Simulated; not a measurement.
# CrB2 (P6/mmm): notebook

Runs on CrB2. Level: PBE. Tasks: single point.

Program: an electronic-structure code. These are calculated values, not measurements. Logs are shortened: lines on timing, memory, paths and dates and some standing lists are left out, and cuts for length are marked.

### 1 The structure

It takes space group P6/mmm (No. 191, hexagonal). Conventional cell: a = 2.970 Å, b = 2.970 Å, c = 3.070 Å, α = 90.00°, β = 90.00°, γ = 120.00°. Cr (site symmetry 6/mmm) has 12 B at 2.30 Å as nearest neighbours. B (site symmetry -6m2) is surrounded by 3 B at 1.71 Å.

### 2 Single point, PBE, collinear spin, ferromagnetic start

Input file input.yaml:

```yaml
crystal:
  lattice:
    - [2.97, 0.0, 0.0]
    - [-1.485, 2.5720954492, 0.0]
    - [0.0, 0.0, 3.07]
  atoms:
    - { symbol: Cr, position: [0.0, 0.0, 0.0], spin: 3.0 }
    - { symbol: B, position: [0.6666666667, 0.3333333333, 0.5] }
    - { symbol: B, position: [0.3333333333, 0.6666666667, 0.5] }
hamiltonian:
  xc: pbe
  pseudopotentials: { kind: paw }
magnetization:
  spin_polarized: true
kpoints:
  mp_grid: { grid: [10, 10, 9] }
scf:
  occupations: { method: gaussian, width: 0.029 }
output:
  forces: true
  stress: true
  eigenvalues: true
```

Potentials or basis: built-in PAW.

Started as:

```console
$ dft run input.yaml --threads 2 --pin off --max-ram 5632MiB --backend cpu --events-out ev --progress --plain --runs-dir out
```

The program printed:

```text
Warning: RAYON_NUM_THREADS=2 ignored (pool sized by the plan → 2); use --threads N
Engine: dft, x86_64-unknown-linux-gnu
Pseudopotentials: kind: paw
Pseudopotential: Cr, paw, valence charge 14, recommended cutoff 420 eV (normal), Cr.paw
Pseudopotential: B, paw, valence charge 3, recommended cutoff 420 eV (normal), B.paw
Functional definition: PBE
  parameter kappa = 0.804
  parameter beta = 0.06672455060314922
  exchange = pbe_x(kappa = kappa, mu = beta*pi^2/3)
  correlation = pbe_c(beta = beta)
Crystal: 3 atoms, lattice volume = 23.452 Å³
Basis set: ecut = 420 eV, 443 PW (Γ), exchange–correlation on 40×40×48 points (8 copies of the dense FFT grid, shifted against one another)
Bands: 16, of which v1, the nominal top of the filled ones, is band 10 counted from 1 (9 counted from 0)
Symmetry: 24 space group operations
Space group: P6/mmm (ITA 191), of the structure as read, at distance tolerance 2.9e-5 Å
Magnetic group: BNS 191.233 (UNI 1463), of the structure as read, at distance tolerance 2.9e-5 Å
k-points: 70 of 900
Non-local potential: Cr, projectors of the file, l = 0: 3, l = 1: 2, l = 2: 3, l = 3: 1
Non-local potential: B, projectors of the file, l = 0: 2, l = 1: 2, l = 2: 1
PAW form: soft (Blöchl's): semilocal exchange-correlation on the pseudo side does not see the compensation charge
PAW one-centre angular grid: Cr, 590 points (default); XC on 64 Gauss nodes
PAW one-centre angular grid: B, 110 points (default); XC on 64 Gauss nodes
Initial density: superposition of atomic densities (chi_scale 0.1, normalization cell)
Starting moments: Σ|m| = 3 μB on 1 of 3 sites
Initial wavefunctions: pseudopotential atomic-orbital guess
Functional: x = pbe(κ = 0.804, μ = 0.2195149727645171), c = pbe(β = 0.06672455060314922)
SCF iter   1: F=—  HF=-3696.306106 eV  |F-HF|=—  |Δ(HF+E_count)|=         —  Δρ=2.58e-1 (↑2.58e-1 ↓6.47e-2)  dr2=2.14e1  dr2_m=3.86e0  M=0.577 μB ∫|m|=0.597 μB  β_m=0.30  ethr=3.10e-3  ⟨swp⟩=4.3  Hψ=9774  notcnv=0
Mixer restart at iter 1: flushing history
preconditioner: auto → none  [metal: Δε(μ)=0.013 eV  Ē_g=10.916 eV  σ=0.029 eV  W_gap=0.23  n_scr=8 (ndim 8)  ℏωp=26.6 eV  f_vac=0.000  D(μ)=1.80/eV (n_scr^D=20)  sad-step TF]
SCF iter   2: F=—  HF=-3692.207076 eV  |F-HF|=—  |Δ(HF+E_count)|=    4.10e0  Δρ=1.23e-1 (↑1.23e-1 ↓4.49e-2)  dr2=5.78e0  dr2_m=1.01e0  M=0.931 μB ∫|m|=0.952 μB  β_m=0.43  ethr=3.10e-3  ⟨swp⟩=3.0  Hψ=5884  notcnv=0  defer=179
SCF iter   3: F=—  HF=-3690.209604 eV  |F-HF|=—  |Δ(HF+E_count)|=    2.00e0  Δρ=3.11e-2 (↑3.11e-2 ↓1.43e-2)  dr2=1.65e-1  dr2_m=3.33e-2  M=1.358 μB ∫|m|=1.453 μB  β_m=0.54  ethr=3.10e-3  ⟨swp⟩=3.0  Hψ=5072  notcnv=0  defer=180
SCF iter   4: F=—  HF=-3690.498640 eV  |F-HF|=—  |Δ(HF+E_count)|=   2.89e-1  Δρ=8.65e-3 (↑8.65e-3 ↓7.76e-3)  dr2=3.50e-2  dr2_m=4.05e-3  M=1.328 μB ∫|m|=1.431 μB  β_m=0.67  ethr=8.25e-4  ⟨swp⟩=2.1  Hψ=5274  notcnv=0  defer=194
SCF iter   5: F=—  HF=-3690.582326 eV  |F-HF|=—  |Δ(HF+E_count)|=   8.37e-2  Δρ=3.39e-3 (↑2.36e-3 ↓3.39e-3)  dr2=1.67e-3  dr2_m=1.45e-3  M=1.300 μB ∫|m|=1.399 μB  β_m=0.83  ethr=1.75e-4  ⟨swp⟩=2.3  Hψ=4096  notcnv=0  defer=193
SCF iter   6: F=—  HF=-3690.590580 eV  |F-HF|=—  |Δ(HF+E_count)|=   8.25e-3  Δρ=1.07e-3 (↑9.98e-4 ↓1.07e-3)  dr2=9.68e-6  dr2_m=2.29e-4  M=1.283 μB ∫|m|=1.377 μB  β_m=0.83  ethr=8.34e-6  ⟨swp⟩=2.2  Hψ=4645  notcnv=0  defer=190
SCF iter   7: F=—  HF=-3690.590629 eV  |F-HF|=—  |Δ(HF+E_count)|=   4.91e-5  Δρ=1.12e-3 (↑1.12e-3 ↓2.90e-4)  dr2=1.92e-4  dr2_m=1.03e-4  M=1.277 μB ∫|m|=1.369 μB  β_m=0.92  ethr=4.84e-8  ⟨swp⟩=2.3  Hψ=3851  notcnv=0  defer=188
SCF iter   8: F=—  HF=-3690.590593 eV  |F-HF|=—  |Δ(HF+E_count)|=   3.61e-5  Δρ=1.74e-4 (↑7.30e-5 ↓1.74e-4)  dr2=6.65e-6  dr2_m=1.99e-6  M=1.277 μB ∫|m|=1.369 μB  β_m=0.86  ethr=4.84e-8  ⟨swp⟩=2.1  Hψ=3696  notcnv=0  defer=188
SCF iter   9: F=—  HF=-3690.590591 eV  |F-HF|=—  |Δ(HF+E_count)|=   2.30e-6  Δρ=7.47e-5 (↑4.06e-5 ↓7.47e-5)  dr2=4.63e-7  dr2_m=6.57e-7  M=1.276 μB ∫|m|=1.367 μB  β_m=0.93  ethr=3.32e-8  ⟨swp⟩=1.6  Hψ=2482  notcnv=0  defer=188
SCF iter  10: F=—  HF=-3690.590591 eV  |F-HF|=—  |Δ(HF+E_count)|=   2.03e-8  Δρ=1.69e-5 (↑1.09e-5 ↓1.69e-5)  dr2=2.46e-8  dr2_m=3.62e-8  M=1.276 μB ∫|m|=1.366 μB  β_m=0.80  ethr=2.32e-9  ⟨swp⟩=1.5  Hψ=2727  notcnv=0  defer=188
SCF iter  11: F=-3690.590591 eV  HF=-3690.590591 eV  |F-HF|=2.55e-9  |Δ(HF+E_count)|=   7.86e-9  Δρ=3.70e-6 (↑3.70e-6 ↓9.12e-7)  dr2=3.01e-9  dr2_m=9.37e-10  M=1.276 μB ∫|m|=1.367 μB  ethr=1.23e-10  ⟨swp⟩=6.0  Hψ=9712  notcnv=0
SCF 1 converged in 11 iterations: F = -3690.590591 eV  dr2 = 3.01e-9
SCF converged after 11 iterations
Magnetization: 1.2760 μB (10.6380 up, 9.3620 down)
Absolute magnetization: 1.3666 μB (∫|ρ↑−ρ↓|, with the PAW one-centre terms)
Spin contamination: 0.0173 ħ² per cell (⟨S²⟩ above its minimum at these occupations)
Per-site moments (μB) at R_I (Å): [(1.2071221836718944, 0.9493349419585858), (-0.012675221222181676, 0.7073262485354702), (-0.012675221222181614, 0.7073262485354702)]
Free energy (F): -3690.590591 eV
Harris-Foulkes:  -3690.590591 eV  (|F-HF|=2.55e-9)
Internal energy: -3690.589866 eV  (E = F + TS)
E sigma→0 (E₀):  -3690.590228 eV
Entropy (-TS):   -0.000725 eV (-0.242 meV/atom)
Fermi energy:    16.490395 eV
--- Per-component energies (eV) ---
  E_band       = -138.806231
  E_kinetic    = 445.358537
  E_local      = -1464.208624  (includes V_loc(G=0)·N_el)
  E_nonlocal   = 102.182998
  E_hartree    = 640.458634
  E_xc         = -205.745189
  E_vxc        = -256.885889  (∫ρ·V_xc dr)
  E_paw        = -1353.282893  (= ΣΔE_a)
  E_vpaw       = -246.168503  (= ΣTr[D̂ρ^β])
  E_aug_tail   = 0.000403  (compensation charges beyond the density's cutoff)
  E_ewald      = -1855.353730
  E_smearing   = -0.000725  (= −TS)
  E_closure    = 0.000000  (closes the sum)
  Σ components = -3690.590591   (vs F -3690.590591, Δ=0.00e0)
--- Forces (eV/Å), atoms counted from 1 ---
  atom   1  Cr    -0.00000000     0.00000000     0.00000000
  atom   2  B      0.00000000     0.00000000     0.00000000
  atom   3  B      0.00000000     0.00000000    -0.00000000
  max |Σ_I F_I| component: 5.55e-17 eV/Å
--- Stress (GPa, compression-positive) ---
       -3.206997       0.000000      -0.000000
        0.000000      -3.206997      -0.000000
       -0.000000      -0.000000      -6.329744
  P = ⅓ Tr σ = -4.2479 GPa (-42.479 kbar)
--- Band table (eV; the first three rows and the last of 140) ---
  k-point 0 ↑: bands = ["-56.1632", "-27.5886", "-27.4223", "-27.4223", "1.7370", "12.6335", "12.6335", "12.7464", "13.6939", "16.0284", "16.0284", "18.5451", "18.5451", "21.7214", "21.7214", "23.7248"]
  k-point 1 ↑: bands = ["-56.1624", "-27.5999", "-27.4213", "-27.4213", "1.9067", "11.7988", "12.7677", "12.7677", "14.2683", "15.7768", "15.7768", "18.3081", "18.3081", "22.1912", "22.1912", "23.6359"]
  k-point 2 ↑: bands = ["-56.1603", "-27.6284", "-27.4189", "-27.4189", "2.3919", "10.2707", "13.1620", "13.1620", "14.9172", "15.2493", "15.2493", "17.6588", "17.6588", "23.3328", "23.3328", "23.4300"]
  k-point 69 ↓: bands = ["-54.7618", "-26.2771", "-26.2439", "-26.1598", "6.8356", "7.8637", "9.8147", "12.1019", "12.5593", "18.0996", "18.7052", "19.0618", "19.5114", "20.0949", "22.5586", "27.3178"]
```

Wall time 2.1 s (2 threads of Intel Xeon Platinum 8488C (Sapphire Rapids), shared host); peak memory 0.39 GiB.

Results:

```
Free energy            : -3690.5906 eV
Pressure               : -4.2 GPa
Band gap on the k mesh : none (metal or under the smearing width)
Net moment             : 1.28 μB per cell
Absolute moment        : 1.37 μB per cell
Site moments           : Cr +1.21; B -0.01 μB
```

Stress tensor (GPa, compression positive):
```
-3.21  0.00  0.00
 0.00 -3.21  0.00
 0.00  0.00 -6.33
```

Levels at points of the mesh, in eV from the Fermi level:
Spin up:
| k point | band 8 | band 9 | band 10 | band 11 | band 12 | band 13 | band 14 | band 15 |
| --- | --- | --- | --- | --- | --- | --- | --- | --- |
| (0.00, 0.00, 0.00) | -3.74 | -2.80 | -0.46 | -0.46 | 2.05 | 2.05 | 5.23 | 5.23 |
| (0.00, -0.50, 0.00) | -4.07 | -3.81 | -0.83 | -0.06 | 0.39 | 3.38 | 5.67 | 7.19 |
Spin down:
```
            k point  band 5  band 6  band 7  band 8  band 9  band 10  band 11  band 12  band 13  band 14
 (0.00, 0.00, 0.00)  -14.69   -3.41   -3.41   -2.78   -2.47     0.43     0.43     2.75     2.75     5.30
(0.00, -0.50, 0.00)  -10.34  -10.32   -4.06   -3.67   -2.81     0.03     1.17     1.93     3.37     6.14
```

Caveat: a cell with one magnetic atom can't hold antiferromagnetic order, which such compounds often take.

### 3 Single point, PBE, collinear spin, ferromagnetic start

input.yaml: that of step 2 with these lines changed.

```diff
@@ -17,3 +17,3 @@
 scf:
-  occupations: { method: gaussian, width: 0.029 }
+  occupations: { method: gaussian, width: 0.03 }
 output:
@@ -22 +22,5 @@
   eigenvalues: true
+  write_density: true
+  write_potential: true
+  elf: true
+  volumetric_format: npy
```

Potentials or basis: built-in PAW.

Started as:

```console
$ dft run input.yaml --threads 2 --pin off --max-ram 5632MiB --backend cpu --events-out ev --progress --plain --runs-dir out
```

The program printed:

```text
Warning: RAYON_NUM_THREADS=2 ignored (pool sized by the plan → 2); use --threads N
[... 9 set-up lines as earlier in the session ...]
Crystal: 3 atoms, lattice volume = 23.452 Å³
Basis set: ecut = 420 eV, 443 PW (Γ), exchange–correlation on 40×40×48 points (8 copies of the dense FFT grid, shifted against one another)
Bands: 16, of which v1, the nominal top of the filled ones, is band 10 counted from 1 (9 counted from 0)
[... 2 set-up lines as earlier in the session ...]
Magnetic group: BNS 191.233 (UNI 1463), of the structure as read, at distance tolerance 2.9e-5 Å
k-points: 70 of 900
[... 6 set-up lines as earlier in the session ...]
Starting moments: Σ|m| = 3 μB on 1 of 3 sites
[... 2 set-up lines as earlier in the session ...]
SCF iter   1: F=—  HF=-3696.305987 eV  |F-HF|=—  |Δ(HF+E_count)|=         —  Δρ=2.58e-1 (↑2.58e-1 ↓6.47e-2)  dr2=2.14e1  dr2_m=3.86e0  M=0.577 μB ∫|m|=0.597 μB  β_m=0.30  ethr=3.10e-3  ⟨swp⟩=4.3  Hψ=9774  notcnv=0
Mixer restart at iter 1: flushing history
preconditioner: auto → none  [metal: Δε(μ)=0.013 eV  Ē_g=10.916 eV  σ=0.030 eV  W_gap=0.23  n_scr=8 (ndim 8)  ℏωp=26.6 eV  f_vac=0.000  D(μ)=1.83/eV (n_scr^D=20)  sad-step TF]
SCF iter   2: F=—  HF=-3692.207359 eV  |F-HF|=—  |Δ(HF+E_count)|=    4.10e0  Δρ=1.23e-1 (↑1.23e-1 ↓4.49e-2)  dr2=5.78e0  dr2_m=1.01e0  M=0.931 μB ∫|m|=0.951 μB  β_m=0.43  ethr=3.10e-3  ⟨swp⟩=3.0  Hψ=5884  notcnv=0  defer=179
SCF iter   3: F=—  HF=-3690.208043 eV  |F-HF|=—  |Δ(HF+E_count)|=    2.00e0  Δρ=3.10e-2 (↑3.10e-2 ↓1.42e-2)  dr2=1.63e-1  dr2_m=3.33e-2  M=1.358 μB ∫|m|=1.452 μB  β_m=0.54  ethr=3.10e-3  ⟨swp⟩=3.0  Hψ=5074  notcnv=0  defer=179
SCF iter   4: F=—  HF=-3690.497949 eV  |F-HF|=—  |Δ(HF+E_count)|=   2.90e-1  Δρ=8.81e-3 (↑8.81e-3 ↓7.86e-3)  dr2=3.72e-2  dr2_m=4.04e-3  M=1.328 μB ∫|m|=1.431 μB  β_m=0.66  ethr=8.15e-4  ⟨swp⟩=2.1  Hψ=5273  notcnv=0  defer=194
SCF iter   5: F=—  HF=-3690.582018 eV  |F-HF|=—  |Δ(HF+E_count)|=   8.41e-2  Δρ=3.41e-3 (↑2.45e-3 ↓3.41e-3)  dr2=1.60e-3  dr2_m=1.51e-3  M=1.301 μB ∫|m|=1.399 μB  β_m=0.83  ethr=1.86e-4  ⟨swp⟩=2.3  Hψ=4092  notcnv=0  defer=193
SCF iter   6: F=—  HF=-3690.590580 eV  |F-HF|=—  |Δ(HF+E_count)|=   8.56e-3  Δρ=1.19e-3 (↑7.45e-4 ↓1.19e-3)  dr2=7.73e-5  dr2_m=1.98e-4  M=1.284 μB ∫|m|=1.379 μB  β_m=0.79  ethr=8.01e-6  ⟨swp⟩=2.2  Hψ=4671  notcnv=0  defer=190
SCF iter   7: F=—  HF=-3690.590651 eV  |F-HF|=—  |Δ(HF+E_count)|=   7.09e-5  Δρ=1.12e-3 (↑1.12e-3 ↓3.98e-4)  dr2=1.37e-4  dr2_m=1.20e-4  M=1.278 μB ∫|m|=1.371 μB  β_m=0.89  ethr=3.87e-7  ⟨swp⟩=2.1  Hψ=3623  notcnv=0  defer=188
SCF iter   8: F=—  HF=-3690.590619 eV  |F-HF|=—  |Δ(HF+E_count)|=   3.22e-5  Δρ=1.71e-4 (↑7.97e-5 ↓1.71e-4)  dr2=5.89e-6  dr2_m=2.10e-6  M=1.277 μB ∫|m|=1.369 μB  β_m=0.86  ethr=3.87e-7  ⟨swp⟩=2.5  Hψ=3616  notcnv=0  defer=188
SCF iter   9: F=—  HF=-3690.590616 eV  |F-HF|=—  |Δ(HF+E_count)|=   2.32e-6  Δρ=7.85e-5 (↑3.45e-5 ↓7.85e-5)  dr2=7.57e-7  dr2_m=6.07e-7  M=1.276 μB ∫|m|=1.367 μB  β_m=0.93  ethr=2.94e-8  ⟨swp⟩=1.6  Hψ=2496  notcnv=0  defer=188
SCF iter  10: F=—  HF=-3690.590616 eV  |F-HF|=—  |Δ(HF+E_count)|=   1.56e-9  Δρ=1.76e-5 (↑1.02e-5 ↓1.76e-5)  dr2=3.11e-8  dr2_m=3.56e-8  M=1.276 μB ∫|m|=1.366 μB  β_m=0.80  ethr=3.79e-9  ⟨swp⟩=1.5  Hψ=2702  notcnv=0  defer=188
SCF iter  11: F=-3690.590616 eV  HF=-3690.590616 eV  |F-HF|=8.83e-10  |Δ(HF+E_count)|=   7.46e-9  Δρ=2.92e-6 (↑2.92e-6 ↓1.16e-6)  dr2=1.19e-9  dr2_m=8.00e-10  M=1.276 μB ∫|m|=1.366 μB  ethr=1.56e-10  ⟨swp⟩=8.8  Hψ=13197  notcnv=0
SCF 1 converged in 11 iterations: F = -3690.590616 eV  dr2 = 1.19e-9
SCF converged after 11 iterations
Magnetization: 1.2759 μB (10.6379 up, 9.3621 down)
Absolute magnetization: 1.3665 μB (∫|ρ↑−ρ↓|, with the PAW one-centre terms)
Spin contamination: 0.0173 ħ² per cell (⟨S²⟩ above its minimum at these occupations)
Per-site moments (μB) at R_I (Å): [(1.2070208949925592, 0.9493349419585858), (-0.012672730847785255, 0.7073262485354702), (-0.012672730847785217, 0.7073262485354702)]
Free energy (F): -3690.590616 eV
Harris-Foulkes:  -3690.590616 eV  (|F-HF|=8.83e-10)
Internal energy: -3690.589837 eV  (E = F + TS)
E sigma→0 (E₀):  -3690.590227 eV
Entropy (-TS):   -0.000779 eV (-0.260 meV/atom)
Fermi energy:    16.490209 eV
--- Per-component energies (eV) ---
  E_band       = -138.805908
  E_kinetic    = 445.358593
  E_local      = -1464.207989  (includes V_loc(G=0)·N_el)
  E_nonlocal   = 102.182822
  E_hartree    = 640.458060
  E_xc         = -205.745222
  E_vxc        = -256.885931  (∫ρ·V_xc dr)
  E_paw        = -1353.282774  (= ΣΔE_a)
  E_vpaw       = -246.168461  (= ΣTr[D̂ρ^β])
  E_aug_tail   = 0.000403  (compensation charges beyond the density's cutoff)
  E_ewald      = -1855.353730
  E_smearing   = -0.000779  (= −TS)
  E_closure    = -0.000000  (closes the sum)
  Σ components = -3690.590616   (vs F -3690.590616, Δ=0.00e0)
--- Forces (eV/Å), atoms counted from 1 ---
  atom   1  Cr    -0.00000000     0.00000000     0.00000000
  atom   2  B      0.00000000     0.00000000     0.00000000
  atom   3  B      0.00000000     0.00000000    -0.00000000
  max |Σ_I F_I| component: 1.48e-16 eV/Å
--- Stress (GPa, compression-positive) ---
       -3.208724       0.000000      -0.000000
        0.000000      -3.208724      -0.000000
       -0.000000      -0.000000      -6.326908
  P = ⅓ Tr σ = -4.2481 GPa (-42.481 kbar)
--- Band table (eV; the first three rows and the last of 140) ---
  k-point 0 ↑: bands = ["-56.1631", "-27.5883", "-27.4223", "-27.4223", "1.7370", "12.6335", "12.6335", "12.7465", "13.6939", "16.0285", "16.0285", "18.5451", "18.5451", "21.7214", "21.7214", "23.7248"]
  k-point 1 ↑: bands = ["-56.1623", "-27.5996", "-27.4214", "-27.4214", "1.9067", "11.7989", "12.7677", "12.7677", "14.2683", "15.7770", "15.7770", "18.3081", "18.3081", "22.1913", "22.1913", "23.6359"]
  k-point 2 ↑: bands = ["-56.1602", "-27.6282", "-27.4189", "-27.4189", "2.3919", "10.2707", "13.1620", "13.1620", "14.9173", "15.2495", "15.2495", "17.6587", "17.6587", "23.3328", "23.3328", "23.4300"]
  k-point 69 ↓: bands = ["-54.7618", "-26.2771", "-26.2439", "-26.1599", "6.8357", "7.8637", "9.8147", "12.1019", "12.5593", "18.0996", "18.7052", "19.0617", "19.5113", "20.0949", "22.5586", "27.3178"]
```

v_z.tsv:

```text
# z_ang	v_es[eV]	v_tot_up[eV]	v_tot_dn[eV]
# format = dft-planar-average/11
# xc	pbe
# density_cutoff_ev	1680
# datasets	Cr=:simpson_from_first_knot:soft	B=:simpson_from_first_knot:soft
# lattice	2.970000000	0.000000000	0.000000000
# lattice	-1.485000000	2.572095449	0.000000000
# lattice	0.000000000	0.000000000	3.070000000
# sites	3
# site	24	0.000000000	0.000000000	0.000000000
# site	5	1.485000000	0.857365150	1.535000000
# site	5	0.000000000	1.714730299	1.535000000
0.000000	3.763374e0	-1.036932e1	-9.711725e0
0.127917	3.991838e0	-9.977406e0	-9.409980e0
0.255833	4.689720e0	-8.856758e0	-8.495713e0
0.383750	5.866734e0	-7.181217e0	-7.000433e0
0.511667	7.399208e0	-5.251260e0	-5.113656e0
0.639583	8.993340e0	-3.438902e0	-3.224277e0
[... 16 lines left out ...]
2.814167	4.689720e0	-8.856758e0	-8.495713e0
2.942083	3.991838e0	-9.977406e0	-9.409980e0
```

Run time: 2.3 s. Hardware: 2 threads of Intel Xeon Platinum 8488C (Sapphire Rapids), shared host; peak memory 0.4 GiB.

What came out:

| Item | Value |
| --- | --- |
| Free energy | -3690.5906 eV |
| Pressure | -4.2 GPa |
| Band gap on the k mesh | none (metal or under the smearing width) |
| Net moment | 1.28 μB per cell |
| Absolute moment | 1.37 μB per cell |
| Site moments | Cr +1.21; B -0.01 μB |

Caveat: a cell with one magnetic atom can't hold antiferromagnetic order, which such compounds often take.
